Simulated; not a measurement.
# In2SbAs (R3m): reference runs

How does In2SbAs come out in PBEsol? The cell is run as given and disturbed.

Everything below comes from runs of the program. Logs are shortened: lines on timing, memory, paths and dates and some standing lists are left out, and cuts for length are marked.

## (1) The crystal as given

Symmetry: R3m, No. 160, trigonal system. The conventional cell has a = 4.540 Å, b = 4.540 Å, c = 22.204 Å, α = 90.00°, β = 90.00°, γ = 120.00°. Sb (site symmetry 3m) is surrounded by 4 In at 2.82 to 2.88 Å. Around In (site symmetry 3m) lie 3 As at 2.74 Å and 1 Sb at 2.88 Å. Around In (site symmetry 3m) lie 1 As at 2.67 Å and 3 Sb at 2.82 Å. As (site symmetry 3m) is surrounded by 4 In at 2.67 to 2.74 Å.

The cell comes from a database or a generator and needn't be the stable form of this composition.

## (2) Single point, PBEsol

Input file input.yaml:

```yaml
crystal:
  lattice:
    - [2.2698330372, 1.3104887151, 7.4013705548]
    - [-2.2698330372, 1.3104887151, 7.4013705548]
    - [0.0, -2.6209774301, 7.4013705548]
  atoms:
    - { symbol: Sb, position: [0.624691, 0.624691, 0.624691] }
    - { symbol: In, position: [0.495133, 0.495133, 0.495133] }
    - { symbol: In, position: [0.004911, 0.004911, 0.004911] }
    - { symbol: As, position: [0.125265, 0.125265, 0.125265] }
kpoints:
  mp_grid: { grid: [7, 7, 7] }
scf:
  occupations: { method: fermi_dirac, width: 0.05 }
hamiltonian:
  xc: pbesol
  pseudopotentials: { kind: all_electron, lapw: { basis_error: 0.001 } }
output:
  forces: true
  stress: true
  eigenvalues: true
  populations: true
```

Potentials or basis: all-electron LAPW, scalar-relativistic.

Command:

```console
$ dft run input.yaml --threads 2 --pin off --max-ram 8192MiB --backend cpu --events-out ev --progress --plain --runs-dir out
```

What it wrote:

```text
Warning: RAYON_NUM_THREADS=2 ignored (pool sized by the plan → 2); use --threads N
Sb: projections on atomic orbitals take those of the free atom 1s2 2s2 2p6 3s2 3p6 3d10 4s2 4p6 4d10 5s2 5p3, of charge +0.00 (hamiltonian.pseudopotentials.projection_atoms)
In: projections on atomic orbitals take those of the free atom 1s2 2s2 2p6 3s2 3p6 3d10 4s2 4p6 4d10 5s2 5p1, of charge +0.00 (hamiltonian.pseudopotentials.projection_atoms)
As: projections on atomic orbitals take those of the free atom 1s2 2s2 2p6 3s2 3p6 3d10 4s2 4p3, of charge +0.00 (hamiltonian.pseudopotentials.projection_atoms)
LAPW: plane waves up to 8.383 Å⁻¹, error target 1.0e-3 eV per atom; small_component_spin mean_spin; As in spheres of 1.292 Å, 23 of its electrons in bands, Dirac shells []; In in spheres of 1.380 Å, 21 of its electrons in bands, Dirac shells []; Sb in spheres of 1.380 Å, 23 of its electrons in bands, Dirac shells [] (how accurate: hamiltonian.pseudopotentials.lapw.basis_error, Limitations)
Engine: dft, x86_64-unknown-linux-gnu
Pseudopotentials: kind: all_electron
Pseudopotential: Sb, LAPW, valence charge 23, lapw/all_electron/scalar/gaussian/Sb, Koelling and Harmon's equation, gaussian nucleus
Pseudopotential: In, LAPW, valence charge 21, lapw/all_electron/scalar/gaussian/In, Koelling and Harmon's equation, gaussian nucleus
Pseudopotential: As, LAPW, valence charge 23, lapw/all_electron/scalar/gaussian/As, Koelling and Harmon's equation, gaussian nucleus
Functional definition: PBEsol
  exchange = pbesol_x
  correlation = pbesol_c
Crystal: 4 atoms, lattice volume = 132.096 Å³
Basis set: ecut = 267.7345894453024 eV, 1297 PW (Γ), FFT grids on a1−a3, a2−a3, a3, exchange–correlation at level 2
Bands: 53, of which v1, the nominal top of the filled ones, is band 44 counted from 1 (43 counted from 0)
Symmetry: 6 space group operations
Space group: R3m (ITA 160), of the structure as read, at distance tolerance 5.1e-5 Å
k-points: 44 of 343 (time reversal used)
Non-local potential: Sb, projectors of the file, none
Non-local potential: In, projectors of the file, none
Non-local potential: As, projectors of the file, none
Initial density: superposition of atomic densities (chi_scale 0.1, normalization cell, long waves kept (reshape's long-wave potential 0.09 eV rms))
Initial wavefunctions: plane waves of lowest kinetic energy (no species holds an atomic orbital)
Functional: x = pbesol(κ = 0.804, μ = 0.12345679012345678), c = pbesol(β = 0.046)
iter 1 solved again at ethr=1.29e-3 eV; its pass at ethr=1.00e-1 eV (dr2=1.14e0 eV) is discarded
SCF iter   1: F=—  HF=-557720.531950 eV  |F-HF|=—  |Δ(HF+E_count)|=         —  Δρ=2.18e-2  dr2=1.14e0  ethr=1.29e-3  ⟨swp⟩=2.0  Hψ=14589  notcnv=0
preconditioner: auto → none  [metal: Δε(μ)=0.093 eV  Ē_g=14.002 eV  σ=0.050 eV  W_gap=0.43  n_scr=36 (ndim 8)  ℏωp=19.4 eV  f_vac=0.168  D(μ)=0.18/eV (n_scr^D=0)  sad-step TF]
SCF iter   2: F=—  HF=-557720.270821 eV  |F-HF|=—  |Δ(HF+E_count)|=   2.61e-1  Δρ=1.38e-2  dr2=4.81e-1  ethr=1.29e-3  ⟨swp⟩=2.0  Hψ=7013  notcnv=0
iter 3 solved again at ethr=3.15e-5 eV; its pass at ethr=5.47e-4 eV (dr2=2.78e-2 eV) is discarded
SCF iter   3: F=—  HF=-557720.171885 eV  |F-HF|=—  |Δ(HF+E_count)|=   9.89e-2  Δρ=2.92e-3  dr2=2.78e-2  ethr=3.15e-5  ⟨swp⟩=2.0  Hψ=11809  notcnv=0
SCF iter   4: F=—  HF=-557720.166984 eV  |F-HF|=—  |Δ(HF+E_count)|=         —  Δρ=1.88e-3  dr2=2.97e-2  ethr=3.15e-5  ⟨swp⟩=3.0  Hψ=7286  notcnv=0
the basis was enlarged: its passes take 355.9 KiB over the memory plan, 2 of 2 planned eigensolver slots
SCF iter   5: F=—  HF=-557720.162086 eV  |F-HF|=—  |Δ(HF+E_count)|=   4.90e-3  Δρ=8.84e-4  dr2=6.15e-3  ethr=3.15e-5  ⟨swp⟩=2.8  Hψ=6978  notcnv=0
SCF iter   6: F=—  HF=-557720.159969 eV  |F-HF|=—  |Δ(HF+E_count)|=   2.12e-3  Δρ=3.26e-4  dr2=6.12e-4  ethr=6.98e-6  ⟨swp⟩=2.0  Hψ=6566  notcnv=0
SCF iter   7: F=—  HF=-557720.159717 eV  |F-HF|=—  |Δ(HF+E_count)|=   2.51e-4  Δρ=1.10e-4  dr2=5.07e-5  ethr=6.95e-7  ⟨swp⟩=2.7  Hψ=6627  notcnv=0
SCF iter   8: F=—  HF=-557720.159714 eV  |F-HF|=—  |Δ(HF+E_count)|=   3.39e-6  Δρ=3.10e-5  dr2=1.96e-6  ethr=5.76e-8  ⟨swp⟩=2.4  Hψ=6584  notcnv=0
SCF iter   9: F=—  HF=-557720.159715 eV  |F-HF|=—  |Δ(HF+E_count)|=   1.44e-6  Δρ=1.03e-5  dr2=1.43e-7  ethr=2.22e-9  ⟨swp⟩=3.0  Hψ=6840  notcnv=0
SCF iter  10: F=-557720.159716 eV  HF=-557720.159716 eV  |F-HF|=1.19e-8  |Δ(HF+E_count)|=   2.82e-7  Δρ=2.68e-6  dr2=1.08e-8  ethr=1.63e-10  ⟨swp⟩=3.0  Hψ=6924  notcnv=0
SCF 1 converged in 10 iterations: F = -557720.159716 eV  dr2 = 1.08e-8
SCF converged after 10 iterations
Free energy (F): -557720.159716 eV
Harris-Foulkes:  -557720.159716 eV  (|F-HF|=1.19e-8)
Internal energy: -557720.157235 eV  (E = F + TS)
E sigma→0 (E₀):  -557720.158476 eV
Entropy (-TS):   -0.002480 eV (-0.620 meV/atom)
Fermi energy:    8.733161 eV
--- Per-component energies (eV) ---
  E_band       = -3579.259883
  E_kinetic    = 584412.826109
  E_xc         = -15362.299082
  E_electrostatic = -1126770.684262  (all electrons and nuclei)
  E_smearing   = -0.002480  (= −TS)
  E_closure    = 0.000000  (closes the sum)
  E_atoms      = -557704.180069  (free atoms, spherical and without spin; not in F)
  Σ components = -557720.159716   (vs F -557720.159716, Δ=0.00e0)
  Basis errors (estimates in eV, not in F): energy 4.1e-4 per atom: plane waves 3.8e-4 (2.2e-4 summed), levels above the bands 8.1e-61, relativity 1.2e-8, radial functions 3.1e-5, core shells 2.1e-7; eigenvalues (radial functions only) 9.7e-7; not estimated: angular momenta, meshes, grids; target (lapw.basis_error) 1.0e-3; muffin-tin radii As 1.292 Å, In 1.380 Å, Sb 1.380 Å
--- Forces (eV/Å), atoms counted from 1 ---
  atom   1  Sb     0.00000000    -0.00000000    -0.00664238
  atom   2  In    -0.00000000     0.00000000     0.02727323
  atom   3  In    -0.00000000    -0.00000000    -0.01991532
  atom   4  As     0.00000000    -0.00000000    -0.00071610
  max |Σ_I F_I| component: 5.67e-7 eV/Å
--- Stress (GPa, compression-positive) ---
       -2.186918      -0.000000       0.000000
       -0.000000      -2.186918       0.000000
        0.000000       0.000000      -2.103888
  P = ⅓ Tr σ = -2.1592 GPa (-21.592 kbar)
--- Band table (eV; the first three rows and the last of 44) ---
  k-point 0: bands = ["-175.7960", "-134.6669", "-119.3595", "-119.3595", "-119.3477", "-106.5870", "-106.3809", "-87.6987", "-87.6881", "-87.6881", "-65.1160", "-65.1068", "-65.1068", "-64.9071", "-64.9071", "-64.8973", "-26.6029", "-26.6029", "-26.5939", "-26.5915", "-26.5915", "-19.6183", "-19.6140", "-19.6140", "-19.5976", "-19.5976", "-5.8608", "-5.8098", "-5.8098", "-5.7457", "-5.7457", "-5.6697", "-5.6238", "-5.6238", "-5.5511", "-5.5511", "-2.4967", "-0.8751", "3.1988", "7.5458", "7.5458", "7.6463", "8.5478", "8.7514", "8.7514", "9.4344", "11.9451", "11.9451", "11.9899", "12.7341", "12.7341", "14.6284", "15.0067"]
  k-point 1: bands = ["-175.7960", "-134.6669", "-119.3595", "-119.3595", "-119.3477", "-106.5870", "-106.3809", "-87.6987", "-87.6881", "-87.6881", "-65.1160", "-65.1069", "-65.1069", "-64.9071", "-64.9071", "-64.8973", "-26.6030", "-26.6029", "-26.5939", "-26.5915", "-26.5915", "-19.6181", "-19.6142", "-19.6139", "-19.5976", "-19.5973", "-5.8648", "-5.8134", "-5.8048", "-5.7477", "-5.7448", "-5.6668", "-5.6281", "-5.6193", "-5.5535", "-5.5511", "-2.3586", "-0.7568", "3.2556", "6.2116", "6.9288", "7.3538", "8.2227", "8.3696", "9.3839", "10.4908", "11.6446", "12.3777", "12.4838", "12.6561", "13.2390", "14.9775", "15.6614"]
  k-point 2: bands = ["-175.7960", "-134.6669", "-119.3595", "-119.3595", "-119.3477", "-106.5870", "-106.3809", "-87.6987", "-87.6881", "-87.6881", "-65.1160", "-65.1069", "-65.1069", "-64.9072", "-64.9071", "-64.8973", "-26.6030", "-26.6028", "-26.5938", "-26.5915", "-26.5915", "-19.6176", "-19.6144", "-19.6136", "-19.5977", "-19.5966", "-5.8795", "-5.8146", "-5.7943", "-5.7516", "-5.7417", "-5.6697", "-5.6295", "-5.6101", "-5.5586", "-5.5501", "-1.9979", "-0.4634", "3.2595", "4.9204", "5.7299", "6.9983", "7.4424", "7.7458", "10.1607", "10.7945", "11.5363", "12.9451", "13.4528", "13.5693", "14.2994", "14.4399", "15.4561"]
  k-point 43: bands = ["-175.7960", "-134.6669", "-119.3595", "-119.3595", "-119.3477", "-106.5870", "-106.3809", "-87.6987", "-87.6881", "-87.6881", "-65.1160", "-65.1069", "-65.1069", "-64.9071", "-64.9071", "-64.8973", "-26.6030", "-26.6029", "-26.5939", "-26.5915", "-26.5915", "-19.6181", "-19.6142", "-19.6139", "-19.5976", "-19.5973", "-5.8630", "-5.8128", "-5.8041", "-5.7473", "-5.7441", "-5.6703", "-5.6279", "-5.6206", "-5.5537", "-5.5512", "-2.2005", "-1.1144", "4.6009", "5.0129", "6.8640", "7.3955", "7.5745", "8.2805", "9.8072", "10.8983", "11.4939", "12.5304", "12.6782", "13.1050", "13.4708", "13.6770", "15.3904"]
--- Löwdin populations: 4 sites ---
  site symbol       q [e]
     0     Sb     50.9358
     1     In     48.8461
     2     In     48.9947
     3     As     33.1561
  spilling = 0.000370 (of n_electrons = 182.000000)
```

populations.tsv:

```text
# site	symbol	l	j	q
# orbitals = lowdin
# n_electrons = 182.000000
# spilling = 0.000370
# projection_atom_Sb: 1s2 2s2 2p6 3s2 3p6 3d10 4s2 4p6 4d10 5s2 5p3
# projection_atom_In: 1s2 2s2 2p6 3s2 3p6 3d10 4s2 4p6 4d10 5s2 5p1
# projection_atom_As: 1s2 2s2 2p6 3s2 3p6 3d10 4s2 4p3
0	Sb	0_1S	-	1.999998
0	Sb	0_2S	-	1.999906
0	Sb	0_3S	-	1.998592
0	Sb	0_4S	-	1.982442
0	Sb	0_5S	-	1.507787
0	Sb	1_2P	-	5.999999
0	Sb	1_3P	-	5.999940
0	Sb	1_4P	-	5.994723
0	Sb	1_5P	-	3.457881
0	Sb	2_3D	-	9.999997
0	Sb	2_4D	-	9.994566
1	In	0_1S	-	1.999999
1	In	0_2S	-	1.999959
1	In	0_3S	-	1.999349
1	In	0_4S	-	1.990647
1	In	0_5S	-	1.193098
1	In	1_2P	-	6.000000
1	In	1_3P	-	5.999962
1	In	1_4P	-	5.995800
1	In	1_5P	-	1.680241
1	In	2_3D	-	9.999997
1	In	2_4D	-	9.987038
2	In	0_1S	-	1.999999
2	In	0_2S	-	1.999951
2	In	0_3S	-	1.999223
2	In	0_4S	-	1.988891
2	In	0_5S	-	1.165615
2	In	1_2P	-	6.000000
2	In	1_3P	-	5.999954
2	In	1_4P	-	5.994974
2	In	1_5P	-	1.861614
2	In	2_3D	-	9.999997
2	In	2_4D	-	9.984446
3	As	0_1S	-	1.999989
3	As	0_2S	-	1.999484
3	As	0_3S	-	1.989181
3	As	0_4S	-	1.573947
3	As	1_2P	-	5.999992
3	As	1_3P	-	5.998095
3	As	1_4P	-	3.596794
3	As	2_3D	-	9.998605
```

Wall time 76 s (2 threads of AMD EPYC 7R43 (Zen 3), shared host); peak memory 0.74 GiB.

What came out:

```yaml
Free_energy: -557720.1597 eV
Pressure: -2.2 GPa
Largest_force: 0.027 eV/Å
Band_gap_on_the_k_mesh: none (metal or under the smearing width)
Loewdin_charges: Sb +0.06; In +0.15, +0.01; As -0.16 e
```

Forces on the atoms (eV/Å):
```
Sb   0.000  0.000 -0.007
In   0.000  0.000  0.027
In   0.000  0.000 -0.020
As   0.000  0.000 -0.001
```

## (3) Single point, PBEsol (atoms moved at random, drawn with an rms of 0.05 Å)

input.yaml, as its differences from that of step 2:

```diff
@@ -6,6 +6,6 @@
   atoms:
-    - { symbol: Sb, position: [0.624691, 0.624691, 0.624691] }
-    - { symbol: In, position: [0.495133, 0.495133, 0.495133] }
-    - { symbol: In, position: [0.004911, 0.004911, 0.004911] }
-    - { symbol: As, position: [0.125265, 0.125265, 0.125265] }
+    - { symbol: Sb, position: [0.633867, 0.624128, 0.61144] }
+    - { symbol: In, position: [0.497099, 0.494577, 0.491105] }
+    - { symbol: In, position: [0.000155, -0.005594, 0.018032] }
+    - { symbol: As, position: [0.122383, 0.126986, 0.124381] }
 kpoints:
```

Potentials or basis: all-electron LAPW, scalar-relativistic.

Command:

```console
$ dft run input.yaml --threads 2 --pin off --max-ram 8192MiB --backend cpu --events-out ev --progress --plain --runs-dir out
```

It took 5.3 min on 2 threads of AMD EPYC 7R43 (Zen 3), shared host; peak memory 1.8 GiB.

It converged, with:

| Property | Result |
| --- | --- |
| Free energy | -557720.1258 eV |
| Pressure | -2.1 GPa |
| Largest force | 0.669 eV/Å |
| Band gap on the k mesh | 0.07 eV, direct |
| Loewdin charges | Sb +0.06; In +0.15, +0.01; As -0.16 e |

Forces on the atoms (eV/Å):
```
Sb  -0.051 -0.665  0.059
In  -0.081 -0.042 -0.023
In   0.035  0.652 -0.005
As   0.097  0.055 -0.030
```

Stress tensor (GPa, compression positive):
```
-2.84  0.01  0.00
 0.01 -1.45  0.55
 0.00  0.55 -1.95
```

Levels at points of the mesh, in eV from the valence-band top:
| k point | band 42 | band 43 | band 44 | band 45 | band 46 | band 47 |
| --- | --- | --- | --- | --- | --- | --- |
| (0.00, 0.00, 0.00) | -1.09 | -0.24 | -0.06 | 0.16 | 0.72 | 3.15 |

Caveat: spin-orbit coupling is left out, which moves the levels of the heavy elements; an odd mesh through Γ misses points on the zone boundary, where band edges often lie.
